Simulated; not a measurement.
## BaAgSeF: where the heat goes in a short trajectory

Theory: DFT PBE, scalar-relativistic, plane waves, PAW. Cutoff 420 eV, shifted (0.5, 0.5, 0.5 steps) 2×2×2 k-points, Fermi–Dirac smearing of 0.02 eV. The mesh is coarse. No spin polarisation.

16 atoms start on the lattice sites below (V = 371.1 Å³, 1.00 times the source cell's; static pressure -0.66 GPa, largest force component 0.12 eV/Å) with velocities drawn for 200 K; constant energy, fixed cell, 41 steps of 4 fs.

```
CELL_PARAMETERS angstrom
4.41294 -4.41294 0.00000
4.41294 4.41294 0.00000
0.00000 0.00000 9.52704
ATOMIC_POSITIONS crystal
Ba 0.75000 0.25000 0.83960
Ba 0.25000 0.75000 0.83960
Ba 0.25000 0.25000 0.16040
Ba 0.75000 0.75000 0.16040
Ag 0.00000 0.50000 0.50000
Ag 0.50000 0.00000 0.50000
Ag 0.00000 0.00000 0.50000
Ag 0.50000 0.50000 0.50000
Se 0.75000 0.25000 0.31921
Se 0.25000 0.75000 0.31921
Se 0.25000 0.25000 0.68079
Se 0.75000 0.75000 0.68079
F 0.00000 0.50000 0.00000
F 0.50000 0.00000 0.00000
F 0.00000 0.00000 0.00000
F 0.50000 0.50000 0.00000
```

| t (fs) | T (K) | kinetic energy (meV/atom) | potential energy over the first frame (meV/atom) | P with the kinetic part (GPa) |
| --- | --- | --- | --- | --- |
| 0.0 | 200 | 24.2 | 0.0 | -0.55 |
| 12.0 | 180 | 21.9 | 2.4 | -0.57 |
| 24.0 | 140 | 17.0 | 7.3 | -0.53 |
| 36.0 | 109 | 13.2 | 11.1 | -0.45 |
| 48.0 | 97 | 11.7 | 12.5 | -0.35 |
| 60.0 | 91 | 11.0 | 13.3 | -0.24 |
| 72.0 | 76 | 9.2 | 15.0 | -0.11 |
| 84.0 | 56 | 6.8 | 17.4 | 0.02 |
| 96.0 | 48 | 5.8 | 18.5 | 0.10 |
| 108.0 | 57 | 6.9 | 17.4 | 0.12 |
| 120.0 | 72 | 8.7 | 15.6 | 0.10 |
| 132.0 | 78 | 9.4 | 14.8 | 0.05 |
| 144.0 | 77 | 9.3 | 14.9 | 0.01 |
| 156.0 | 84 | 10.1 | 14.1 | -0.05 |

T counts 3N − 3 degrees of freedom. Means over every step of the second half, not only the rows shown: T = 69 K, kinetic energy 8.4 meV/atom, potential energy 15.9 meV/atom, P = 0.05 GPa.

**Question.** Does the potential energy follow equipartition for harmonic vibrations?

**Answer.** In a harmonic crystal each vibration holds as much potential as kinetic energy on average, here 8.4 meV/atom. The run has 15.9, a ratio of 1.90. All modes start in phase at zero potential energy, and slow ones that pass their first turning point in this window can alone give an excess; anharmonic motion or disorder setting in would add to it. At constant energy a start from the lattice sites hands about half of the kinetic energy to the potential, so T should settle near 100 K. The time step adds a little: a Verlet scheme lowers a mode's mean kinetic energy against its potential energy by the factor 1 − (ωΔt)²/4. So short a run gives a rough mean.

**Question.** Split the rise of pressure into the kinetic part and the rest. Can a thermal Grüneisen parameter be estimated?

**Answer.** The program counts the kinetic part as N k_B T/V = 0.04 GPa. The pressure lies 0.71 GPa over the static one in all, so the forces add 0.67 GPa. The potential energy lies far over its harmonic share. So short a run, begun with all modes in phase, can do that alone, and strong anharmonicity or disorder would add to it; no γ is drawn.

Cost: 1 run of about 4.9 core-minutes (earlier runs that led there not counted), on Intel Xeon 6975P-C (Granite Rapids) (shared hosts).